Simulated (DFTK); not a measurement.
# Co (P6_3/mmc) in DFTK: equation of state with RPBE

Aim: the equation of state of Co with RPBE.

Everything below comes from runs of DFTK 0.8.2. Logs are shortened: lines on timing, memory, paths and dates and some standing lists are left out, and cuts for length are marked.

## (1) The structure

It takes space group P6_3/mmc (No. 194, hexagonal). Conventional cell: a = 2.472 Å, b = 2.472 Å, c = 4.021 Å, α = 90.00°, β = 90.00°, γ = 120.00°. Around Co (site symmetry -6m2) lie 12 Co at 2.47 Å.

## (2) Equation of state, RPBE, collinear spin, ferromagnetic start

run.jl reads:

```julia
using DFTK
using PseudoPotentialData
using Unitful, UnitfulAtomic
using LinearAlgebra, Printf
include("save.jl")
disable_threading()

lines     = readlines("Co.xyz")
cell_ang  = reshape(parse.(Float64, split(match(r"Lattice=\"([^\"]+)\"", lines[2])[1])), 3, 3)
lattice   = austrip(1u"Å") * cell_ang
symbols   = [Symbol(split(l)[1]) for l in lines[3:end]]
positions = [round.(cell_ang \ parse.(Float64, split(l)[2:4]); digits=9) for l in lines[3:end]]
pseudopotentials = PseudoFamily("dojo.nc.sr.pbe.v0_5.standard.upf")
elements = Dict(s => ElementPsp(s, pseudopotentials) for s in unique(symbols))
atoms    = [elements[s] for s in symbols]
magnetic_moments = [2.0, 2.0]

build_model(lattice, positions; symmetries=true) =
    model_DFT(lattice, atoms, positions;
              functionals=[:gga_x_rpbe, :gga_c_pbe],
              magnetic_moments,
              spin_polarization=:collinear,
              temperature=austrip(0.05u"eV"),
              smearing=Smearing.FermiDirac(),
              symmetries)
Ecut  = 48.0  # hartree
kgrid = [7, 7, 4]
tol   = 1e-6
to_GPa = ustrip(uconvert(u"GPa", 1u"hartree/bohr^3"))

results["points"] = []
for scale in [0.94, 0.96, 0.98, 1.0, 1.02, 1.04, 1.06]
    println("\n=== scale = ", scale)
    model = build_model(cbrt(scale) * lattice, positions)
    basis = PlaneWaveBasis(model; Ecut, kgrid)
    t0 = time()
    scfres = self_consistent_field(basis;
                                   tol,
                                   ρ=guess_density(basis, magnetic_moments),
                                   nbandsalg=AdaptiveBands(model; n_bands_converge=24))
    seconds = time() - t0
    @printf "SCF: %d iterations, %.1f s\n" scfres.n_iter seconds
    forces = compute_forces_cart(scfres)
    stress = compute_stresses_cart(scfres)
    @printf "V = %.5f Å^3  F = %.8f Ha  max force = %.5f eV/Å  p = %.4f GPa\n" ustrip(auconvert(u"Å^3", model.unit_cell_volume)) scfres.energies.total ustrip(auconvert(u"eV/Å", maximum(norm, forces))) (-tr(stress) / 3 * to_GPa)
    push!(results["points"], save_scf!(scfres; forces, stress, d=Dict{String,Any}("seconds" => seconds, "n_matvec" => get(scfres, :n_matvec, 0))))
end

# third-order Birch-Murnaghan fit in x = V^(-2/3)
V = [0.94, 0.96, 0.98, 1.0, 1.02, 1.04, 1.06] * abs(det(lattice))
E = [p["total"] for p in results["points"]]
x = V .^ (-2 / 3)
c = [x .^ 0 x x .^ 2 x .^ 3] \ E
Δ = c[3]^2 - 3c[2] * c[4]
if Δ > 0
    x0 = (-c[3] + sqrt(Δ)) / 3c[4]
    B0 = 4 / 9 * x0^(7 / 2) * (2c[3] + 6c[4] * x0)
    @printf "V0 = %.4f Å^3  B0 = %.2f GPa\n" ustrip(auconvert(u"Å^3", x0^(-3 / 2))) B0 * to_GPa
end
```

Co.xyz reads:

```xyz
2
Lattice="2.4719999032 0.0000000000 0.0000000000 -1.2359999516 2.1408147143 0.0000000000 0.0000000000 0.0000000000 4.0211440800" Properties=species:S:1:pos:R:3 pbc="T T T"
Co     1.2359999517      0.7136049047      3.0158580600
Co    -0.0000000001      1.4272098096      1.0052860200
```

Potentials or basis: dojo.nc.sr.pbe.v0_5.standard.upf (PBE).

Run with:

```bash
$ julia --threads=1 run.jl  # save.jl only writes the numbers to a file and isn't shown; printed stress counts tension as positive; times include loading and compiling
```

Standard output:

```text
=== scale = 0.94
n     Energy            log10(ΔE)   log10(Δρ)   Magnet   |Magn|   Diag   Δtime
---   ---------------   ---------   ---------   ------   ------   ----   ------
  1   -306.1466901810                   -0.67    3.132    3.206    5.8    24.0s
  2   -306.1556444980       -2.05       -1.18    3.071    3.273    1.0    12.7s
  3   -306.1591646368       -2.45       -1.63    3.036    3.343    2.5    15.9s
  4   -306.1594861134       -3.49       -2.21    3.032    3.406    1.2    10.8s
  5   -306.1594990059       -4.89       -2.43    3.035    3.403    2.2    12.1s
  6   -306.1595019825       -5.53       -2.98    3.036    3.405    1.6    11.1s
  7   -306.1595024906       -6.29       -3.43    3.036    3.405    2.6    15.2s
  8   -306.1595025189       -7.55       -3.95    3.036    3.405    1.8    11.5s
  9   -306.1595025238       -8.31       -4.42    3.036    3.405    2.6    11.9s
 10   -306.1595025250       -8.93       -5.02    3.036    3.405    1.9    10.7s
[... 68 further cycles ...]
  4   -306.1665944497       -3.40       -2.29    3.434    3.835    1.5    12.1s
  5   -306.1666112075       -4.78       -2.43    3.432    3.807    2.6    12.7s
  6   -306.1666134476       -5.65       -2.90    3.441    3.819    1.2    10.9s
  7   -306.1666137466       -6.52       -3.29    3.438    3.817    2.2    12.8s
  8   -306.1666137942       -7.32       -3.85    3.438    3.816    1.7    12.4s
  9   -306.1666138007       -8.19       -4.47    3.438    3.816    2.6    16.5s
 10   -306.1666138009       -9.59       -4.85    3.438    3.816    2.4    15.5s
 11   -306.1666138011       -9.80       -5.23    3.438    3.816    2.0    16.3s
 12   -306.1666138011      -10.54       -5.62    3.438    3.816    2.1    15.5s
 13   -306.1666138011      -11.35       -6.05    3.438    3.816    1.9    13.1s
SCF: 13 iterations, 190.8 s
V = 22.55709 Å^3  F = -306.16661380 Ha  max force = 0.00005 eV/Å  p = 0.0082 GPa
V0 = 22.5890 Å^3  B0 = 151.63 GPa
```

Run time: 34 min. Hardware: 1 thread of Intel Xeon at 2.50GHz (Skylake/Cascade Lake), shared host; peak memory 1.9 GiB.

What came out:

```yaml
Equilibrium_volume: "11.29 Å³/atom (rough: see the caveat)"
Bulk_modulus_at_fixed_shape_and_positions: 152 GPa (rough)
```

Energy against volume, from the lowest point:
| volume (Å³/atom) | energy (meV/atom) |
| --- | --- |
| 10.002 | 96.75 |
| 10.215 | 63.88 |
| 10.427 | 38.98 |
| 10.640 | 21.02 |
| 10.853 | 9.09 |
| 11.066 | 2.29 |
| 11.279 | 0.00 |

Caveat: the k mesh is coarse (spacing up to 0.42 Å⁻¹), so the values aren't converged; the minimum lies near or beyond the end of the volumes run; the cell was scaled at fixed shape and fractional positions, which overstates the stiffness of a crystal with free parameters, most of all of layers and chains; the potentials were made for another functional, which shifts forces and pressure.
